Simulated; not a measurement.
Crystal: Zr2Ir.

```xyz
6
Lattice="-3.2509 3.2509 2.8968 3.2509 -3.2509 2.8968 3.2509 3.2509 -2.8968" Properties=species:S:1:pos:R:3 pbc="T T T"
Ir    0.0000    0.0000    1.4484
Ir    0.0000    0.0000    4.3453
Zr    2.1197    1.1311    0.0000
Zr    1.1311    2.1197    2.8968
Zr    2.1197   -1.1311    2.8968
Zr    1.1311    4.3820    0.0000
```

The cell is a database's computed one.

* Program: an electronic-structure code
* Task: single point
* Functional: PBEsol
* Potentials or basis: built-in PAW
* Cutoff: 420 eV (not typed: the program's choice for these potentials)
* k mesh: 6 × 6 × 6
* Occupations: fermi-dirac, width 0.05 eV
* Spin: no spin polarisation

On this cell: pressure -4.5 GPa; largest force 0.033 eV/Å; band gap on the k mesh none (metal or under the smearing width).

The same run follows on a disturbed copy (atoms moved at random, drawn with an rms of 0.05 Å):

```
CELL_PARAMETERS angstrom
-3.25089 3.25089 2.89684
3.25089 -3.25089 2.89684
3.25089 3.25089 -2.89684
ATOMIC_POSITIONS crystal
Ir 0.24910 0.25016 0.00455
Ir 0.74952 0.74011 0.99483
Zr 0.18337 0.32902 0.50485
Zr 0.82012 0.67379 0.49888
Zr 0.33004 0.82549 0.14775
Zr 0.67095 0.17300 0.85034
```

Problem. What changes?

Solution. The energy (extrapolated to zero smearing) moves by +4.8 meV/atom; pressure -3.8 GPa; largest force 0.424 eV/Å; band gap on the k mesh none (metal or under the smearing width).

Forces in eV/Å, atoms in the order of the input:
```
Ir  -0.116 -0.044 -0.048
Ir   0.266  0.027  0.172
Zr   0.006 -0.317 -0.281
Zr  -0.131  0.218  0.218
Zr   0.198  0.061 -0.226
Zr  -0.223  0.054  0.165
```

Stress tensor (GPa, compression positive):
```
-3.41  0.11 -0.34
 0.11 -3.43 -0.12
-0.34 -0.12 -4.49
```

Caveats: the PAW data sets come from PBE, with cores solved anew for the run's functional, which leaves a small shift of forces and pressure.

Cost: of two timed runs behind this (PBEsol single point; inputs of 6 atoms), the shorter took 5.6 s of wall time and the longer 39 s, on one thread of Intel Xeon at 2.3 GHz. Launch command: `dft run input.yaml --threads 1 --pin off --max-ram 3584MiB --backend cpu --events-out ev --progress --plain --runs-dir out`. The hosts were shared, so the times are rough. The program was a development build.
